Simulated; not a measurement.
# FeNi (Tetrataenite) (P4/mmm): a run that goes wrong, beside a sound one

A flawed run on FeNi (Tetrataenite) and a sound one for comparison.

All numbers are computed with an electronic-structure code; they aren't measurements. Logs are shortened: lines on timing, memory, paths and dates and some standing lists are left out, and cuts for length are marked.

**1. The structure**

The structure is tetragonal, space group P4/mmm (No. 123). The conventional cell has a = 2.533 Å, b = 2.533 Å, c = 3.582 Å, α = 90.00°, β = 90.00°, γ = 90.00°. Ni (site symmetry 4/mmm) is surrounded by 8 Fe at 2.53 Å and 4 Ni at 2.53 Å. Around Fe (site symmetry 4/mmm) lie 8 Ni at 2.53 Å and 4 Fe at 2.53 Å.

**2. A run with an altered input**

File input.yaml:

```yaml
crystal:
  lattice:
    - [2.533, 0.0, 0.0]
    - [0.0, 2.533, 0.0]
    - [0.0, 0.0, 3.582]
  atoms:
    - { symbol: Ni, position: [0.5, 0.5, 0.5] }
    - { symbol: Fe, position: [0.0, 0.0, 0.0] }
hamiltonian:
  xc: pbesol
  pseudopotentials: { kind: paw }
kpoints:
  mp_grid: { grid: [10, 10, 8] }
scf:
  occupations: { method: gaussian, width: 5.0 }
  max_iter: 100
output:
  forces: true
  stress: true
  eigenvalues: true
```

Potentials or basis: built-in PAW.

Launch:

```sh
$ dft run input.yaml --threads 2 --pin off --max-ram 5632MiB --backend cpu --events-out ev --progress --plain --runs-dir out
```

Standard output:

```text
Warning: RAYON_NUM_THREADS=2 ignored (pool sized by the plan → 2); use --threads N
band count auto-derived: 31 (N_el = 34.0; filled up to band 17; 21 by the electrons, moments and atoms)
[... 69 lines left out ...]
  k-point 2: bands = ["-86.2583", "-68.2823", "-46.7757", "-46.7219", "-46.7219", "-34.5116", "-34.3866", "-34.3866", "9.5742", "13.0014", "13.6784", "15.3922", "15.3922", "15.8470", "16.0359", "16.3630", "17.9515", "18.1924", "18.1924", "18.6840", "30.8858", "33.0823", "33.0823", "36.8350", "39.0206", "40.4880", "40.5202", "40.5202", "41.4160", "48.6482", "49.4285"]
  k-point 104: bands = ["-86.2408", "-68.2325", "-46.8069", "-46.8069", "-46.7583", "-34.5871", "-34.5871", "-34.4678", "13.5033", "14.2528", "14.2528", "14.6715", "15.6472", "15.6472", "15.6682", "16.5969", "18.0560", "19.3954", "25.4361", "25.4361", "25.4608", "25.4608", "27.1133", "27.2838", "28.1384", "29.9708", "46.1691", "46.1691", "46.9414", "46.9414", "48.2472"]
```

Run time: 3.1 s. Hardware: 2 threads of Arm Neoverse V1, shared host; peak memory 0.35 GiB.

Self-consistency was reached. What is wrong with the input: a smearing of electronvolts (scf.occupations = method gaussian, width 5.0). The program ran through all the same, so the numbers look like a result but aren't the crystal's properties.

**3. Single point, PBEsol**

Changes to input.yaml since step 2:

```diff
@@ -14,4 +14,3 @@
 scf:
-  occupations: { method: gaussian, width: 5.0 }
-  max_iter: 100
+  occupations: { method: fermi_dirac, width: 0.05 }
 output:
```

Potentials or basis: built-in PAW.

Launch:

```sh
$ dft run input.yaml --threads 2 --pin off --max-ram 5632MiB --backend cpu --events-out ev --progress --plain --runs-dir out
```

Run time: 1.7 s. Hardware: 2 threads of Arm Neoverse V1, shared host; peak memory 0.34 GiB.

It converged, with:

```
Free energy            : -10253.2657 eV
Pressure               : -25.9 GPa
Band gap on the k mesh : none (metal or under the smearing width)
```

Stress tensor (GPa, compression positive):
```
-27.39   0.00   0.00
  0.00 -27.39   0.00
  0.00   0.00 -23.04
```

Levels at points of the mesh, in eV from the Fermi level:
```csv
k point,band 14,band 15,band 16,band 17,band 18,band 19,band 20,band 21
"(0.00, 0.00, 0.00)",-1.67,-0.81,-0.54,0.55,0.57,0.57,2.49,9.62
"(0.00, 0.00, -0.50)",-1.31,-1.31,-0.83,-0.70,-0.30,-0.30,0.42,18.59
"(0.00, -0.50, 0.00)",-1.90,-1.44,-1.12,-0.59,-0.02,1.11,2.36,11.58
"(0.00, -0.50, -0.50)",-1.51,-0.26,-0.10,-0.09,0.23,0.50,0.65,6.03
"(-0.50, -0.50, 0.00)",-0.09,0.46,0.46,0.58,1.15,2.50,2.50,9.36
"(-0.50, -0.50, -0.50)",-2.29,-1.16,-0.14,-0.07,1.15,7.93,7.93,7.97
```

Caveat: the run has no spin polarisation; the PAW data sets come from PBE, with cores solved anew for the run's functional, which leaves a small shift of forces and pressure. Spin polarisation is off, so any magnetic state and its effect on volume and gap are missing.
